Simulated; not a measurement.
Crystal: BaZn2As2.

```
Ba As Zn
1.0
    -2.05379    2.05379    6.81097
     2.05379   -2.05379    6.81097
     2.05379    2.05379   -6.81097
Ba As Zn
1 2 2
Direct
  0.00000 0.00000 0.00000
  0.36139 0.36139 0.00000
  0.63861 0.63861 0.00000
  0.25000 0.75000 0.50000
  0.75000 0.25000 0.50000
```

The cell is a database's computed one.

```yaml
Program: an electronic-structure code
Task: relaxation of cell and atoms
Functional: BLYP
Dispersion: D3(BJ)
Potentials_or_basis: built-in PAW
Cutoff: "420 eV (not typed: the program's choice for these potentials)"
k_mesh: 9 × 9 × 9
Occupations: fermi-dirac, width 0.05 eV
Spin: no spin polarisation
```

At the start: volume 22.98 Å³/atom.

**Question.** How do energy, volume and symmetry change on relaxing?

**Answer.** It ends after 4 steps and the volume is 22.46 Å³/atom (-2.3 %); space group I4/mmm (No. 139, to 0.05 Å).

Step by step:
| step | energy change (eV) | largest force (eV/Å) | volume (Å³) |
| --- | --- | --- | --- |
| 1 | 0.0000 | 0.4033 | 114.92 |
| 2 | -0.0215 | 0.2026 | 110.77 |
| 3 | -0.0286 | 0.0057 | 112.29 |
| 4 | -0.0281 | 0.0060 | 112.29 |

Final structure:
```yaml
crystal:
  lattice:
    - [-2.04337, 2.04337, 6.72323]
    - [2.04337, -2.04337, 6.72323]
    - [2.04337, 2.04337, -6.72323]
  atoms:
    - { symbol: Ba, position: [0.00000, 0.00000, 0.00000] }
    - { symbol: As, position: [0.36544, 0.36544, 0.00000] }
    - { symbol: As, position: [0.63456, 0.63456, 0.00000] }
    - { symbol: Zn, position: [0.25000, 0.75000, 0.50000] }
    - { symbol: Zn, position: [0.75000, 0.25000, 0.50000] }
```

Caveat: the plane-wave basis is chosen anew once the cell has moved, so the energies of steps on either side of that aren't comparable; pairwise dispersion overbinds metals, which lowers pressure and volume; the PAW data sets come from PBE, with cores solved anew for the run's functional, which leaves a small shift of forces and pressure.

Cost: the BLYP+D3(BJ) cell relaxation behind this (5 atoms in its input) took 16 s of wall time on 2 threads of AMD EPYC 9R45 (Zen 5), with a peak memory of 0.69 GiB. Command: `dft run input.yaml --threads 2 --pin off --max-ram 5632MiB --backend cpu --events-out ev --progress --plain --runs-dir out`. The host was shared, so the time is rough. The program was a development build.
